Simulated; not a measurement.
**How far is PAW off for YNi$_{2}$P$_{2}$?**

```xyz
5
Lattice="-1.9295 1.9295 4.6660 1.9295 -1.9295 4.6660 1.9295 1.9295 -4.6660" Properties=species:S:1:pos:R:3 pbc="T T T"
Y     0.0000    0.0000    0.0000
Ni    0.0000    1.9295    2.3330
Ni    1.9295    0.0000    2.3330
P     0.0000    0.0000    3.4995
P     0.0000    0.0000    5.8325
```

Atoms are numbered in the order listed.

The cell is COD entry 1538586, as deposited and not checked against the literature; nothing was relaxed. Its inner coordinates are ideal values, not refined ones.

Levels of theory: DFT, PBE, PAW with the program's default frozen-core files, scalar-relativistic; DFT, PBE, all-electron PAW with datasets made for the crystal, scalar-relativistic; DFT, PBE, all-electron LAPW, scalar-relativistic.

For PAW: a Γ-centred 9×9×11 k mesh, Fermi–Dirac smearing of 0.03 eV, cutoff 420 eV, spin-polarised from start moments Ni2 1.5, Ni3 1.5 μB (the moments died away, and the run ended non-magnetic); this mesh doesn't keep the crystal's whole symmetry, which leaves small spurious terms. The crystal-made all-electron datasets (AE datasets) take a cutoff of 280 eV at this cell. LAPW targets a basis error of 1 meV/atom. The runs share mesh, smearing and spin set-up. Plane-wave (PAW) pressures include the program's estimate of the Pulay term.

Stress and pressure are positive in compression.

Levels count from the Fermi level.

```
                       quantity     PAW  AE datasets    LAPW
                 pressure (GPa)    3.33         3.34    3.34
                stress xx (GPa)    3.38         3.40    3.40
                stress zz (GPa)    3.23         3.23    3.23
                stress xy (GPa)   -0.05        -0.05   -0.05
          force on P4, z (eV/Å)   0.302        0.304   0.303
 highest filled level at Γ (eV)  -1.001       -1.002  -1.002
   lowest empty level at Γ (eV)   0.197        0.198   0.198
highest filled level at S0 (eV)  -0.863       -0.862  -0.862
  lowest empty level at S0 (eV)   1.152        1.150   1.150
 highest filled level at P (eV)  -0.806       -0.806  -0.806
   lowest empty level at P (eV)   0.570        0.571   0.571
```

Timing: 3 timed runs behind this (inputs of 5 atoms) took 88 s to 7.8 min of wall time each, on 2 threads (processor not recorded). The program was a development build.
